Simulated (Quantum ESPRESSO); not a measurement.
# LaBi (Fm-3m) in Quantum ESPRESSO: further runs

One crystal, LaBi, is run at these levels: PBE, LDA; tasks: phonons, Wannier functions.

Everything below comes from runs of Quantum ESPRESSO 7.5. Logs are shortened: lines on timing, memory, paths and dates and some standing lists are left out, and cuts for length are marked.

## Step 1: Starting point

The structure is cubic, space group Fm-3m (No. 225). The conventional cell has a = 6.565 Å, b = 6.565 Å, c = 6.565 Å, α = 90.00°, β = 90.00°, γ = 90.00°. Bi (site symmetry m-3m) is surrounded by 6 La at 3.28 Å. Around La (site symmetry m-3m) lie 6 Bi at 3.28 Å.

## Step 2: Phonons, PBE

File pw.in:

```
&CONTROL
  calculation = 'scf'
  prefix = 'pwscf'
  outdir = './tmp'
  pseudo_dir = './pseudo'
  tprnfor = .true.
  tstress = .true.
  disk_io = 'low'
/
&SYSTEM
  ibrav = 0
  nat = 2
  ntyp = 2
  ecutwfc = 45
  ecutrho = 360
  nbnd = 20
  occupations = 'smearing'
  smearing = 'gaussian'
  degauss = 0.01999163
/
&ELECTRONS
  conv_thr = 4d-10
  electron_maxstep = 120
  mixing_beta = 0.5
/
ATOMIC_SPECIES
Bi   208.9804 bi_pbe_v1.uspp.F.UPF
La   138.9055 la_pbe_v1.uspp.F.UPF
CELL_PARAMETERS angstrom
   0.0000000000    3.2825000000    3.2825000000
   3.2825000000    0.0000000000    3.2825000000
   3.2825000000    3.2825000000    0.0000000000
ATOMIC_POSITIONS crystal
Bi     0.5000000000    0.5000000000    0.5000000000
La     0.0000000000    0.0000000000    0.0000000000
K_POINTS automatic
7 7 7 0 0 0
```

File relax.in:

```
&CONTROL
  calculation = 'vc-relax'
  prefix = 'pwscf'
  outdir = './tmp'
  pseudo_dir = './pseudo'
  tprnfor = .true.
  tstress = .true.
  disk_io = 'low'
  nstep = 40
  forc_conv_thr = 0.0001
  etot_conv_thr = 1d-06
/
&SYSTEM
  ibrav = 0
  nat = 2
  ntyp = 2
  ecutwfc = 45
  ecutrho = 360
  nbnd = 20
  occupations = 'smearing'
  smearing = 'gaussian'
  degauss = 0.01999163
/
&ELECTRONS
  conv_thr = 4d-10
  electron_maxstep = 120
  mixing_beta = 0.5
/
&IONS
  ion_dynamics = 'bfgs'
/
&CELL
  cell_dynamics = 'bfgs'
  press = 0
  press_conv_thr = 0.2
/
ATOMIC_SPECIES
Bi   208.9804 bi_pbe_v1.uspp.F.UPF
La   138.9055 la_pbe_v1.uspp.F.UPF
CELL_PARAMETERS angstrom
   0.0000000000    3.2825000000    3.2825000000
   3.2825000000    0.0000000000    3.2825000000
   3.2825000000    3.2825000000    0.0000000000
ATOMIC_POSITIONS crystal
Bi     0.5000000000    0.5000000000    0.5000000000
La     0.0000000000    0.0000000000    0.0000000000
K_POINTS automatic
7 7 7 0 0 0
```

File scf2.in:

```
&CONTROL
  calculation = 'scf'
  prefix = 'pwscf'
  outdir = './tmp'
  pseudo_dir = './pseudo'
  tprnfor = .true.
  tstress = .true.
  disk_io = 'low'
/
&SYSTEM
  ibrav = 0
  nat = 2
  ntyp = 2
  ecutwfc = 45
  ecutrho = 360
  nbnd = 20
  occupations = 'smearing'
  smearing = 'gaussian'
  degauss = 0.01999163
/
&ELECTRONS
  conv_thr = 1d-13
  electron_maxstep = 120
  mixing_beta = 0.5
  startingpot = 'file'
  startingwfc = 'file'
/
ATOMIC_SPECIES
Bi   208.9804 bi_pbe_v1.uspp.F.UPF
La   138.9055 la_pbe_v1.uspp.F.UPF
CELL_PARAMETERS angstrom
   0.0000000000    3.3264376219    3.3264376219
   3.3264376219    0.0000000000    3.3264376219
   3.3264376219    3.3264376219    0.0000000000
ATOMIC_POSITIONS crystal
Bi     0.5000000000    0.5000000000    0.5000000000
La     0.0000000000    0.0000000000    0.0000000000
K_POINTS automatic
7 7 7 0 0 0
```

File ph.in:

```
phonons of LaBi
&INPUTPH
  prefix = 'pwscf'
  outdir = './tmp'
  tr2_ph = 1d-16
  fildyn = 'dyn'
  niter_ph = 60
  alpha_mix(1) = 0.4
/
0.0000000000 0.0000000000 0.0000000000
```

File dynmat.in:

```
&INPUT
  fildyn = 'dyn'
  asr = 'crystal'
  filout = 'dynmat.disp'
  fileig = 'dynmat.eig'
/
```

Potentials or basis: GBRV 1.5 PBE.

Command:

```sh
> OMP_NUM_THREADS=1 pw.x -in pw.in > pw.out
> OMP_NUM_THREADS=1 pw.x -in relax.in > relax.out
> OMP_NUM_THREADS=1 pw.x -in scf2.in > scf2.out
> OMP_NUM_THREADS=1 ph.x -in ph.in > ph.out
> OMP_NUM_THREADS=1 dynmat.x -in dynmat.in > dynmat.out
```

pw.out:

```text
This program is part of the open-source Quantum ESPRESSO suite
     for quantum simulation of materials; please cite
[... 9 lines left out ...]
     --------------------
     sticks:   dense  smooth     PW     G-vecs:    dense   smooth      PW
     Sum        1915     955    283                55345    19579    3143

     Using Slab Decomposition

     bravais-lattice index     =            0
     lattice parameter (alat)  =       8.7724  a.u.
     unit-cell volume          =     477.3543 (a.u.)^3
     number of atoms/cell      =            2
     number of atomic types    =            2
     number of electrons       =        26.00
     number of Kohn-Sham states=           20
     kinetic-energy cutoff     =      45.0000  Ry
     charge density cutoff     =     360.0000  Ry
     scf convergence threshold =      4.0E-10
     mixing beta               =       0.5000
     number of iterations used =            8  plain     mixing
     Exchange-correlation= SLA  PW   PBE  PBE
                           (   1   4   3   4   0   0   0)

     celldm(1)=   8.772404  celldm(2)=   0.000000  celldm(3)=   0.000000
     celldm(4)=   0.000000  celldm(5)=   0.000000  celldm(6)=   0.000000

     crystal axes: (cart. coord. in units of alat)
               a(1) = (   0.000000   0.707107   0.707107 )
               a(2) = (   0.707107   0.000000   0.707107 )
               a(3) = (   0.707107   0.707107   0.000000 )

     reciprocal axes: (cart. coord. in units 2 pi/alat)
               b(1) = ( -0.707107  0.707107  0.707107 )
               b(2) = (  0.707107 -0.707107  0.707107 )
               b(3) = (  0.707107  0.707107 -0.707107 )

     PseudoPot. # 1 for Bi read from file:
     bi_pbe_v1.uspp.F.UPF
     Pseudo is Ultrasoft + core correction, Zval = 15.0
     Generated by new atomic code, or converted to UPF format
     Using radial grid of  899 points,  6 beta functions with:
                l(1) =   0
                l(2) =   0
                l(3) =   1
                l(4) =   1
                l(5) =   2
                l(6) =   2
     Q(r) pseudized with  6 coefficients,  rinner =    1.000   1.000   1.000
                                                       1.000   1.000

     PseudoPot. # 2 for La read from file:
     la_pbe_v1.uspp.F.UPF
     Pseudo is Ultrasoft + core correction, Zval = 11.0
     Generated by new atomic code, or converted to UPF format
     Using radial grid of  995 points,  8 beta functions with:
                l(1) =   0
                l(2) =   0
                l(3) =   1
                l(4) =   1
                l(5) =   2
                l(6) =   2
                l(7) =   3
                l(8) =   3
     Q(r) pseudized with  8 coefficients,  rinner =    1.700   1.700   1.700
                                                       1.700   1.700   1.700
                                                       1.700

     atomic species   valence    mass     pseudopotential
     Bi               15.00   208.98040     Bi( 1.00)
     La               11.00   138.90550     La( 1.00)

     48 Sym. Ops., with inversion, found

   Cartesian axes

     site n.     atom                  positions (alat units)
         1        Bi     tau(   1) = (   0.7071068   0.7071068   0.7071068  )
         2        La     tau(   2) = (   0.0000000   0.0000000   0.0000000  )

     number of k points=    20  Gaussian smearing, width (Ry)=  0.0200
                       cart. coord. in units 2pi/alat
        k(    1) = (   0.0000000   0.0000000   0.0000000), wk =   0.0058309
        k(    2) = (   0.1010153   0.1010153  -0.1010153), wk =   0.0466472
        k(    3) = (   0.2020305   0.2020305  -0.2020305), wk =   0.0466472
        k(    4) = (   0.3030458   0.3030458  -0.3030458), wk =   0.0466472
        k(    5) = (   0.2020305  -0.0000000   0.0000000), wk =   0.0349854
        k(    6) = (   0.3030458   0.1010153  -0.1010153), wk =   0.1399417
[... 12 lines left out ...]
        k(   19) = (  -0.1010153  -0.5050763   0.7071068), wk =   0.1399417
        k(   20) = (   0.0000000  -0.4040610   0.6060915), wk =   0.1399417

     Dense  grid:    55345 G-vectors     FFT dimensions: (  54,  54,  54)

     Smooth grid:    19579 G-vectors     FFT dimensions: (  40,  40,  40)

     Check: negative core charge=   -0.000002

     Initial potential from superposition of free atoms

     starting charge      24.9679, renormalised to      26.0000

     negative rho (up, down):  1.161E-01 0.000E+00
     Starting wfcs are   29 randomized atomic wfcs

     Self-consistent Calculation

     iteration #  1     ecut=    45.00 Ry     beta= 0.50
     Davidson diagonalization with overlap
     ethr =  1.00E-02,  avg # of iterations =  2.0

     negative rho (up, down):  1.042E-01 0.000E+00

     total energy              =    -287.93046659 Ry
     estimated scf accuracy    <       0.31788299 Ry

     iteration #  2     ecut=    45.00 Ry     beta= 0.50
     Davidson diagonalization with overlap
     ethr =  1.22E-03,  avg # of iterations =  2.0

     negative rho (up, down):  9.986E-02 0.000E+00

     total energy              =    -287.99497876 Ry
     estimated scf accuracy    <       0.01705072 Ry

     iteration #  3     ecut=    45.00 Ry     beta= 0.50
     Davidson diagonalization with overlap
     ethr =  6.56E-05,  avg # of iterations =  7.5

     negative rho (up, down):  9.696E-02 0.000E+00

     total energy              =    -287.99747213 Ry
     estimated scf accuracy    <       0.00206826 Ry

     iteration #  4     ecut=    45.00 Ry     beta= 0.50
     Davidson diagonalization with overlap
     ethr =  7.95E-06,  avg # of iterations =  6.3
[... 46 lines left out ...]
     negative rho (up, down):  9.559E-02 0.000E+00

     total energy              =    -287.99775366 Ry
     estimated scf accuracy    <          5.9E-10 Ry

     iteration # 10     ecut=    45.00 Ry     beta= 0.50
     Davidson diagonalization with overlap
     ethr =  2.28E-12,  avg # of iterations =  6.5

     negative rho (up, down):  9.559E-02 0.000E+00

     total energy              =    -287.99775366 Ry
     estimated scf accuracy    <          4.0E-10 Ry

     iteration # 11     ecut=    45.00 Ry     beta= 0.50
     Davidson diagonalization with overlap
     ethr =  1.54E-12,  avg # of iterations =  3.8

     negative rho (up, down):  9.559E-02 0.000E+00

     End of self-consistent calculation

          k = 0.0000 0.0000 0.0000 (  2421 PWs)   bands (ev):

   -22.3533 -11.2514 -11.2514 -11.1999 -11.1999 -11.1999  -5.9472  -5.9472
    -5.9472  -0.0373  10.7372  10.7372  10.7372  11.6721  11.6721  11.6721
    12.3856  12.4522  12.4522  13.1790

          k = 0.1010 0.1010-0.1010 (  2451 PWs)   bands (ev):

   -22.3502 -11.2550 -11.2550 -11.1999 -11.1988 -11.1988  -6.0162  -5.9402
    -5.9402   0.1471   9.5964  10.1109  10.1109  11.7275  11.8904  11.8904
    12.5521  12.6103  12.6107  12.7828

          k = 0.2020 0.2020-0.2020 (  2454 PWs)   bands (ev):

   -22.3433 -11.2631 -11.2631 -11.1998 -11.1962 -11.1962  -6.1621  -5.9245
    -5.9245   0.5801   8.1421   9.3020   9.3020  11.8742  12.2880  12.2881
    12.6749  12.6750  12.6971  12.7779

          k = 0.3030 0.3030-0.3030 (  2443 PWs)   bands (ev):

   -22.3377 -11.2698 -11.2698 -11.1998 -11.1939 -11.1939  -6.2711  -5.9119
    -5.9119   0.9576   7.2572   8.8481   8.8481  12.2037  12.4994  12.4994
    12.6957  12.6957  12.7434  13.3750

          k = 0.2020-0.0000 0.0000 (  2445 PWs)   bands (ev):

   -22.3493 -11.2594 -11.2505 -11.2006 -11.1980 -11.1980  -5.9913  -5.9624
    -5.9624   0.1819   9.1297  10.3509  10.3509  11.2285  12.2016  12.2016
    12.4895  12.5636  12.5900  12.8393

          k = 0.3030 0.1010-0.1010 (  2442 PWs)   bands (ev):

   -22.3439 -11.2640 -11.2536 -11.2007 -11.1961 -11.1955  -6.1029  -5.9654
    -5.9449   0.4625   8.3042   9.5760   9.8194  11.3424  12.3662  12.4281
    12.5998  12.6498  12.6756  12.7984

          k = 0.4041 0.2020-0.2020 (  2440 PWs)   bands (ev):

   -22.3381 -11.2656 -11.2620 -11.1996 -11.1945 -11.1931  -6.2195  -5.9470
    -5.9422   0.7902   7.6590   8.9341   9.1980  11.7959  12.4783  12.5283
    12.6595  12.6722  12.7320  12.7780

          k =-0.2020-0.4041 0.4041 (  2431 PWs)   bands (ev):

   -22.3363 -11.2690 -11.2630 -11.1987 -11.1941 -11.1929  -6.2532  -5.9621
    -5.9210   0.9176   7.4101   8.8772   8.8861  12.2373  12.4484  12.4878
    12.6654  12.6897  12.7436  12.7659

          k =-0.1010-0.3030 0.3030 (  2448 PWs)   bands (ev):

   -22.3398 -11.2696 -11.2580 -11.1989 -11.1950 -11.1950  -6.1867  -5.9848
    -5.9069   0.7329   7.7723   8.9804   9.2603  12.0777  12.2642  12.5127
    12.6252  12.6973  12.7207  12.7642

          k =-0.0000-0.2020 0.2020 (  2445 PWs)   bands (ev):

   -22.3460 -11.2634 -11.2543 -11.1997 -11.1976 -11.1969  -6.0777  -5.9792
    -5.9155   0.3874   8.6505   9.4547   9.8472  11.9387  11.9433  12.3608
    12.5471  12.6509  12.6817  12.7746

          k = 0.4041-0.0000 0.0000 (  2425 PWs)   bands (ev):

   -22.3411 -11.2598 -11.2483 -11.2023 -11.1933 -11.1933  -6.0833  -5.9986
    -5.9986   0.4534   8.1961  10.1164  10.1164  10.6088  12.5364  12.5497
    12.5497  12.5894  12.6935  12.9407

          k = 0.5051 0.1010-0.1010 (  2432 PWs)   bands (ev):

   -22.3371 -11.2535 -11.2516 -11.2020 -11.1917 -11.1910  -6.1513  -6.0113
    -5.9994   0.5501   8.2485   9.4017   9.7901  10.9958  12.5487  12.5605
    12.6188  12.6244  12.7271  12.8393

          k =-0.1010-0.5051 0.5051 (  2419 PWs)   bands (ev):

   -22.3348 -11.2605 -11.2500 -11.1993 -11.1928 -11.1907  -6.1767  -6.0547
    -5.9672   0.6976   8.1567   8.9047   9.2835  11.6751  12.4975  12.5068
    12.6277  12.6593  12.7399  12.7747

          k = 0.0000-0.4041 0.4041 (  2431 PWs)   bands (ev):

   -22.3360 -11.2683 -11.2522 -11.1962 -11.1959 -11.1926  -6.1701  -6.0664
    -5.9260   0.7883   7.7823   8.9753   9.0410  12.3388  12.3778  12.3866
    12.5959  12.6866  12.7358  12.7534

          k = 0.6061-0.0000 0.0000 (  2446 PWs)   bands (ev):

   -22.3354 -11.2466 -11.2426 -11.2037 -11.1890 -11.1890  -6.1542  -6.0297
    -6.0297   0.4108   8.6594  10.1598  10.1598  10.2439  12.5554  12.5835
    12.6242  12.6243  12.7355  13.0871

          k =-0.0000-0.6061 0.6061 (  2426 PWs)   bands (ev):

   -22.3344 -11.2506 -11.2409 -11.2026 -11.1895 -11.1889  -6.1512  -6.0643
    -6.0155   0.4735   8.8397   9.2742   9.8563  10.8834  12.5425  12.5661
    12.6263  12.6391  12.7398  12.8610

          k = 0.4041 0.2020 0.0000 (  2433 PWs)   bands (ev):

   -22.3393 -11.2645 -11.2530 -11.2003 -11.1941 -11.1933  -6.1448  -6.0189
    -5.9392   0.6282   7.9951   9.2547   9.4559  11.5750  12.4893  12.5294
    12.5710  12.6696  12.7160  12.7834

          k =-0.2020-0.4041 0.6061 (  2430 PWs)   bands (ev):

   -22.3356 -11.2648 -11.2526 -11.1982 -11.1948 -11.1912  -6.1911  -6.0288
    -5.9533   0.7583   7.8937   8.9530   9.1243  11.9915  12.3959  12.5390
    12.6169  12.6816  12.7379  12.7572

          k =-0.1010-0.5051 0.7071 (  2436 PWs)   bands (ev):

   -22.3348 -11.2558 -11.2435 -11.2011 -11.1919 -11.1890  -6.1465  -6.0528
    -6.0151   0.5610   8.5740   9.2543   9.3338  11.4116  12.4874  12.5823
    12.6093  12.6528  12.7376  12.7995

          k = 0.0000-0.4041 0.6061 (  2434 PWs)   bands (ev):

   -22.3341 -11.2615 -11.2433 -11.1980 -11.1949 -11.1890  -6.1155  -6.1064
    -5.9989   0.6558   8.4418   8.9308   9.1519  11.9430  12.3174  12.5780
    12.6070  12.6701  12.7398  12.7533

     the Fermi energy is    10.4796 ev

!    total energy              =    -287.99775366 Ry
     estimated scf accuracy    <          6.4E-11 Ry
     smearing contrib. (-TS)   =      -0.00092783 Ry
     internal energy E=F+TS    =    -287.99682583 Ry

     The total energy is F=E-TS. E is the sum of the following terms:
     one-electron contribution =     -62.92403884 Ry
     hartree contribution      =      45.74899031 Ry
     xc contribution           =    -113.96493612 Ry
     ewald contribution        =    -156.85684119 Ry

     convergence has been achieved in  11 iterations

     negative rho (up, down):  9.559E-02 0.000E+00

     Forces acting on atoms (cartesian axes, Ry/au):

     atom    1 type  1   force =    -0.00000000    0.00000000    0.00000000
     atom    2 type  2   force =     0.00000000    0.00000000   -0.00000000

     Total force =     0.000000     Total SCF correction =     0.000000

     Computing stress (Cartesian axis) and pressure

     negative rho (up, down):  9.559E-02 0.000E+00
          total   stress  (Ry/bohr**3)                   (kbar)     P=       21.31
   0.00014488   0.00000000   0.00000000           21.31        0.00        0.00
   0.00000000   0.00014488   0.00000000            0.00       21.31        0.00
   0.00000000   0.00000000   0.00014488            0.00        0.00       21.31

=------------------------------------------------------------------------------=
   JOB DONE.
=------------------------------------------------------------------------------=
```

Run time: 9.6 min. Hardware: 1 thread of Arm Neoverse V2, shared host; peak memory 0.6 GiB.

Results:

| Item | Value |
| --- | --- |
| Free energy | -3918.4295 eV |
| Relaxed volume | 36.81 Å³/atom |
| Relaxed cell | a = 4.704 Å, b = 4.704 Å, c = 4.704 Å, α = 60.00°, β = 60.00°, γ = 60.00° |
| Space group after relaxing (to 0.05 Å) | Fm-3m (No. 225) |
| Pressure after relaxing | 0.0 GPa |
| Band gap on the k mesh | none (metal or under the smearing width) |
| Highest phonon frequency at Γ | 103 cm⁻¹ |

Step by step:
```tsv
step	energy change (eV)	largest force (eV/Å)	pressure (GPa)	volume (Å³)
1	0.0000	0.0000	2.13	70.74
2	-0.0088	0.0000	1.52	71.51
3	-0.0152	0.0000	0.88	72.36
4	-0.0185	0.0000	0.04	73.56
5	-0.0185	0.0000	0.00	73.62
```

Final structure:
```
Bi La
1.0
     0.00000    3.32644    3.32644
     3.32644    0.00000    3.32644
     3.32644    3.32644    0.00000
Bi La
1 1
Direct
  0.50000 0.50000 0.50000
  0.00000 0.00000 0.00000
```

Phonon frequencies in cm⁻¹ (negative: imaginary):
| q point | frequencies |
| --- | --- |
| (0.000, 0.000, 0.000) | -3 -3 -3 103 103 103 |

Optical modes at Γ, degenerate ones joined:
```tsv
cm⁻¹	components	symmetry	active in
103	3	T1u	IR
```

Caveat: spin-orbit coupling is left out, which moves the levels of the heavy elements.

[end of part 1 of 3]
